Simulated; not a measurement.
**MgAu: computed properties**

The calculation used an electronic-structure code, DFT PBE, scalar-relativistic, plane waves, PAW.

Plane waves to 420 eV, a k mesh through Γ of 14×14×14 on the computed 2-atom cell and Gaussian smearing (0.10 eV); no spin polarisation.

The structure is relaxed at this level of theory with its symmetry kept. Whether it is the stable form of this composition wasn't checked.

```cif
data_structure
_symmetry_space_group_name_H-M 'Pm-3m'
_symmetry_Int_Tables_number 221
_cell_length_a 3.3055
_cell_length_b 3.3055
_cell_length_c 3.3055
_cell_angle_alpha 90.000
_cell_angle_beta 90.000
_cell_angle_gamma 90.000
_cell_volume 36.12
loop_
_atom_site_label
_atom_site_type_symbol
_atom_site_symmetry_multiplicity
_atom_site_Wyckoff_symbol
_atom_site_fract_x
_atom_site_fract_y
_atom_site_fract_z
_atom_site_occupancy
Mg1 Mg 1 b 0.50000 0.50000 0.50000 1
Au1 Au 1 a 0.00000 0.00000 0.00000 1
```

```
Space group                                                       : Pm-3m (No. 221)
Volume per atom                                                   : 121.9 bohr³
Formation energy from the elements' standard states (uncorrected) : -0.612 eV/atom
Kohn–Sham band gap                                                : none (metal)
Density of states at the Fermi level                              : 0.57 states/eV per cell
Bulk modulus                                                      : 82 GPa
Its pressure derivative                                           : 4.8
Bader charges (e)                                                 : Mg (1 in the cell) 1.57, Au (1 in the cell) -1.57
```

Spin-orbit coupling is left out, which matters for the bands of heavy elements.

Time and hardware: 11 of the runs behind this took 1.6 to 13 s of wall time each (median 2 s), on 1 to 4 threads of Arm Neoverse V1 (where recorded). Of these: PBE single point (8 runs), 1.6 to 13 s each on one thread; PBE cell relaxation, 5.7 s on 4 threads. Launch command of the longest: `dft run input.yaml --threads 1 --pin off --max-ram 2560MiB --backend cpu --events-out ev --progress --plain --runs-dir out`. This isn't a like-for-like benchmark. Some hosts were shared with other jobs. The program was a development build.
